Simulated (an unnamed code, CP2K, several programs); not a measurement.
Energy against volume for SrZn2Sb2 (started from an entry of an open crystallographic database), at fixed shape and fractional coordinates, computed by several methods (PBE and r2SCAN, where shown, with plane waves in the unnamed code); the cell shown is that of r2SCAN. With free coordinates or axes held, a curve is too stiff, and on another method's shape its minimum isn't the method's own volume. It is trigonal, P-3m1 (No. 164); conventional cell a = 4.518 Å, c = 7.706 Å, 27.25 Å³ an atom. Sr has 6 Sb at 3.35 Å; Zn has 4 Sb at 2.71–2.79 Å; Sb has 4 Zn at 2.71–2.79 Å and 3 Sr at 3.35 Å. No spin polarisation and no zero-point or thermal motion. Energies count from each curve's lowest point; fits are third-order Birch-Murnaghan.

```cif
data_structure
_symmetry_space_group_name_H-M 'P-3m1'
_symmetry_Int_Tables_number 164
_cell_length_a 4.5181
_cell_length_b 4.5181
_cell_length_c 7.7064
_cell_angle_alpha 90.000
_cell_angle_beta 90.000
_cell_angle_gamma 120.000
_cell_volume 136.24
loop_
_atom_site_label
_atom_site_type_symbol
_atom_site_symmetry_multiplicity
_atom_site_Wyckoff_symbol
_atom_site_fract_x
_atom_site_fract_y
_atom_site_fract_z
_atom_site_occupancy
Sr1 Sr 1 a 0.00000 0.00000 0.00000 1
Zn1 Zn 2 d 0.33333 0.66667 0.63360 1
Sb1 Sb 2 d 0.33333 0.66667 0.27203 1
```

r2SCAN, on the shape of its own relaxed cell:
```tsv
V (Å³/atom)	E (meV/atom)
25.612	16.88
26.430	3.98
27.247	0.00
28.065	3.61
28.882	13.72
```
V₀ = 27.24 Å³ an atom and B₀ = 50 GPa.

PBE, on the shape of its own relaxed cell:
```
V (Å³/atom)  E (meV/atom)
     26.248         15.26
     27.086          3.56
     27.923          0.00
     28.761          3.37
     29.599         12.62
```
V₀ = 27.91 Å³ an atom and B₀ = 44 GPa.

light PBE (260 eV, its own mesh), on the shape of the cell shown:
```tsv
V (Å³/atom)	E (meV/atom)
25.067	71.83
26.157	0.00
27.247	16.25
28.337	11.69
29.427	3.08
30.517	14.29
```
The points scatter about a smooth fit, as a low cutoff and a light mesh can make them, so no fit is quoted.

PBE/DZVP (CP2K), on the shape of the cell shown:

| V (Å³/atom) | E (meV/atom) |
| --- | --- |
| 23.978 | 126.91 |
| 25.612 | 44.34 |
| 27.247 | 5.87 |
| 28.882 | 0.00 |
| 30.517 | 17.73 |

V₀ = 28.41 Å³ an atom and B₀ = 44 GPa.

Q: PBE/SZV (CP2K), on the shape of the cell shown, gives
```
V (Å³/atom)  E (meV/atom)
     23.978        216.19
     25.612         93.74
     27.247         26.51
     28.882          0.00
     30.517          2.69
```
What equilibrium volume and bulk modulus follow?

A: V₀ = 29.50 Å³ an atom and B₀ = 46 GPa.

Wall times with 5 atoms in the input, where recorded: PBE single point in the unnamed code (11 runs), 0.91 to 5.8 s each; r2SCAN single point in the unnamed code (5 runs), 11 to 12 s each. They ran on 2 threads of Arm Neoverse V1. The hosts were shared, and the unnamed code was a development build.
